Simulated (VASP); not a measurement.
# AlPt3 (Pm-3m) in VASP: reference runs, part 2 of 2

VASP 6.6.1. Earlier steps stand in the parts before.

## Step 4: Equation of state, PBE, 13.83 Å³/atom (volume scaled by 0.94)

INCAR

```
PREC     = Accurate       # precision mode
ENCUT    = 520            # plane-wave cutoff, eV
EDIFF    = 1E-7           # SCF threshold, eV
ISMEAR   = -1             # smearing method
SIGMA    = 0.05           # smearing width, eV
LREAL    = F              # projectors in reciprocal space
LASPH    = T              # aspherical terms in the spheres
NELM     = 80             # most SCF steps
ALGO     = Normal         # electronic algorithm
ISIF     = 2              # what is computed and relaxed
LWAVE    = F              # write WAVECAR
LCHARG   = F              # write CHGCAR
GGA      = PE             # functional
NBANDS   = 24             # bands
```

KPOINTS

```
regular mesh
0
Gamma
  7 7 7
```

POSCAR

```
AlPt3
1.0
    3.8105230964      0.0000000000      0.0000000000
    0.0000000000      3.8105230964      0.0000000000
    0.0000000000      0.0000000000      3.8105230964
Pt Al
3 1
Direct
    0.5000000000      0.0000000000      0.5000000000
    0.5000000000      0.5000000000      0.0000000000
    0.0000000000      0.5000000000      0.5000000000
    0.0000000000      0.0000000000      0.0000000000
```

Started as:

```sh
$ cat potpaw_PBE.64/Pt/POTCAR potpaw_PBE.64/Al/POTCAR > POTCAR
$ mpirun -np 1 vasp_std > vasp.out
```

Wall time 17 s (1 thread of Intel Xeon Platinum 8488C (Sapphire Rapids), shared host); peak memory 0.16 GiB.

The run converged. Its results:

| Item | Value |
| --- | --- |
| Free energy | -24.4705 eV |
| Pressure | 23.1 GPa |
| Band gap on the k mesh | none (metal or under the smearing width) |

## Step 5: Equation of state, PBE, 14.13 Å³/atom (volume scaled by 0.96)

INCAR

```
SYSTEM = AlPt3
PREC = Accurate ; ENCUT = 520
EDIFF = 1E-7 ; ISMEAR = -1
SIGMA = 0.05 ; LREAL = .False.
LASPH = .True. ; NELM = 100
ALGO = Normal ; ISIF = 2
LWAVE = .False. ; LCHARG = .False.
GGA = PE ; NBANDS = 24
```

KPOINTS

```
Automatic mesh
0
Gamma
  7 7 7
  0 0 0
```

POSCAR

```
AlPt3
1.0
    3.8373586502      0.0000000000      0.0000000000
    0.0000000000      3.8373586502      0.0000000000
    0.0000000000      0.0000000000      3.8373586502
Pt Al
3 1
Direct
    0.5000000000      0.0000000000      0.5000000000
    0.5000000000      0.5000000000      0.0000000000
    0.0000000000      0.5000000000      0.5000000000
    0.0000000000      0.0000000000      0.0000000000
```

Started as:

```sh
$ cat potpaw_PBE.64/Pt/POTCAR potpaw_PBE.64/Al/POTCAR > POTCAR
$ mpirun -np 1 vasp_std > vasp.out
```

Wall time 24 s (1 thread of Intel Xeon Platinum 8488C (Sapphire Rapids), shared host); peak memory 0.17 GiB.

The run converged. Its results:

```yaml
Free_energy: -24.6156 eV
Pressure: 16.3 GPa
Band_gap_on_the_k_mesh: none (metal or under the smearing width)
```

## Step 6: Equation of state, PBE, 14.42 Å³/atom (volume scaled by 0.98)

INCAR

```
  PREC = Accurate
  ENCUT = 520
  EDIFF = 1E-7
  ISMEAR = -1
  SIGMA = 0.05
  LREAL = False
  LASPH = True
  NELM = 60
  ALGO = Normal
  ISIF = 2
  LWAVE = False
  LCHARG = False
  GGA = PE
  NBANDS = 24
```

KPOINTS

```
regular mesh
0
Gamma
  7 7 7
```

POSCAR

```
AlPt3
1.0
    3.8638240289      0.0000000000      0.0000000000
    0.0000000000      3.8638240289      0.0000000000
    0.0000000000      0.0000000000      3.8638240289
Pt Al
3 1
Direct
    0.5000000000      0.0000000000      0.5000000000
    0.5000000000      0.5000000000      0.0000000000
    0.0000000000      0.5000000000      0.5000000000
    0.0000000000      0.0000000000      0.0000000000
```

Potentials or basis: VASP PAW PBE potentials, release 64 (Pt, Al).

Started as:

```sh
$ cat potpaw_PBE.64/Pt/POTCAR potpaw_PBE.64/Al/POTCAR > POTCAR
$ mpirun -np 1 vasp_std > vasp.out
```

It took 24 s on 1 thread of Intel Xeon Platinum 8488C (Sapphire Rapids), shared host; peak memory 0.17 GiB.

Results (log left out):

* Free energy: -24.7138 eV
* Pressure: 10.3 GPa
* Band gap on the k mesh: none (metal or under the smearing width)

## Step 7: Equation of state, PBE, 15.01 Å³/atom (volume scaled by 1.02)

INCAR

```
PREC     = Accurate       # precision mode
ENCUT    = 520            # plane-wave cutoff, eV
EDIFF    = 1E-7           # SCF threshold, eV
ISMEAR   = -1             # smearing method
SIGMA    = 0.05           # smearing width, eV
LREAL    = F              # projectors in reciprocal space
LASPH    = T              # aspherical terms in the spheres
NELM     = 100            # most SCF steps
ALGO     = Normal         # electronic algorithm
ISIF     = 2              # what is computed and relaxed
LWAVE    = F              # write WAVECAR
LCHARG   = F              # write CHGCAR
GGA      = PE             # functional
NBANDS   = 24             # bands
```

KPOINTS is that of step 6.

POSCAR

```
AlPt3
1.0
    3.9156936281      0.0000000000      0.0000000000
    0.0000000000      3.9156936281      0.0000000000
    0.0000000000      0.0000000000      3.9156936281
Pt Al
3 1
Direct
    0.5000000000      0.0000000000      0.5000000000
    0.5000000000      0.5000000000      0.0000000000
    0.0000000000      0.5000000000      0.5000000000
    0.0000000000      0.0000000000      0.0000000000
```

Started as:

```sh
$ cat potpaw_PBE.64/Pt/POTCAR potpaw_PBE.64/Al/POTCAR > POTCAR
$ mpirun -np 1 vasp_std > vasp.out
```

It took 24 s on 1 thread of Intel Xeon Platinum 8488C (Sapphire Rapids), shared host; peak memory 0.17 GiB.

Results (log left out):

```
Free energy            : -24.7901 eV
Pressure               : 0.3 GPa
Band gap on the k mesh : none (metal or under the smearing width)
```

## Step 8: Equation of state, PBE, 15.30 Å³/atom (volume scaled by 1.04)

INCAR

```
PREC = Accurate ; ENCUT = 520
EDIFF = 1E-7 ; ISMEAR = -1
SIGMA = 0.05 ; LREAL = F
LASPH = T ; NELM = 80
ALGO = Normal ; ISIF = 2
LWAVE = F ; LCHARG = F
GGA = PE ; NBANDS = 24
```

KPOINTS

```
Automatic mesh
0
Gamma
  7 7 7
```

POSCAR

```
AlPt3
1.0
    3.9411209226      0.0000000000      0.0000000000
    0.0000000000      3.9411209226      0.0000000000
    0.0000000000      0.0000000000      3.9411209226
Pt Al
3 1
Direct
    0.5000000000      0.0000000000      0.5000000000
    0.5000000000      0.5000000000      0.0000000000
    0.0000000000      0.5000000000      0.5000000000
    0.0000000000      0.0000000000      0.0000000000
```

Started as:

```sh
$ cat potpaw_PBE.64/Pt/POTCAR potpaw_PBE.64/Al/POTCAR > POTCAR
$ mpirun -np 1 vasp_std > vasp.out
```

It took 25 s on 1 thread of Intel Xeon Platinum 8488C (Sapphire Rapids), shared host; peak memory 0.18 GiB.

It converged, with:

```yaml
Free_energy: -24.7771 eV
Pressure: -3.9 GPa
Band_gap_on_the_k_mesh: none (metal or under the smearing width)
```

## Step 9: Equation of state, PBE, 15.60 Å³/atom (volume scaled by 1.06)

INCAR

```
SYSTEM = AlPt3
  PREC = Accurate
  ENCUT = 520
  EDIFF = 1E-7
  ISMEAR = -1
  SIGMA = 0.05
  LREAL = .False.
  LASPH = .True.
  NELM = 100
  ALGO = Normal
  ISIF = 2
  LWAVE = .False.
  LCHARG = .False.
  GGA = PE
  NBANDS = 24
```

KPOINTS

```
Automatic mesh
0
Gamma
  7 7 7
  0 0 0
```

POSCAR

```
AlPt3
1.0
    3.9662242805      0.0000000000      0.0000000000
    0.0000000000      3.9662242805      0.0000000000
    0.0000000000      0.0000000000      3.9662242805
Pt Al
3 1
Direct
    0.5000000000      0.0000000000      0.5000000000
    0.5000000000      0.5000000000      0.0000000000
    0.0000000000      0.5000000000      0.5000000000
    0.0000000000      0.0000000000      0.0000000000
```

Potentials or basis: VASP PAW PBE potentials, release 64 (Pt, Al).

Started as:

```sh
$ cat potpaw_PBE.64/Pt/POTCAR potpaw_PBE.64/Al/POTCAR > POTCAR
$ mpirun -np 1 vasp_std > vasp.out
```

Wall time 26 s (1 thread of Intel Xeon Platinum 8488C (Sapphire Rapids), shared host); peak memory 0.17 GiB.

Results (log left out):

* Free energy: -24.7351 eV
* Pressure: -7.6 GPa
* Band gap on the k mesh: none (metal or under the smearing width)

## Step 10: Equation of state, PBE

Potentials or basis: VASP PAW PBE potentials, release 64 (Pt, Al).

No new run: the results of the series are fitted here.

Results:

```
Equilibrium volume                      : 15.03 Å³/atom
Bulk modulus                            : 225 GPa
Pressure derivative of the bulk modulus : 5.1
```

Energy against volume, from the lowest point:
| volume (Å³/atom) | energy (meV/atom) |
| --- | --- |
| 13.832 | 79.90 |
| 14.127 | 43.62 |
| 14.421 | 19.08 |
| 14.715 | 4.92 |
| 15.009 | 0.00 |
| 15.304 | 3.24 |
| 15.598 | 13.75 |

## Step 11: Overview

```tsv
task	cell	gap on the mesh (eV)	pressure (GPa)
single point	as given	none	5.0
single point	atoms moved at random, drawn with an rms of 0.05 Å	none	5.7
equation of state	as given	-	-
```

Alike in all rows: level PBE; potentials or basis VASP PAW PBE potentials, release 64 (Pt, Al); no spin polarisation; k mesh 7 × 7 × 7; cutoff (eV) 520; smearing fermi-dirac 0.05 eV.

Total energies depend on the potentials used, so only differences within one code and one set of settings carry meaning.
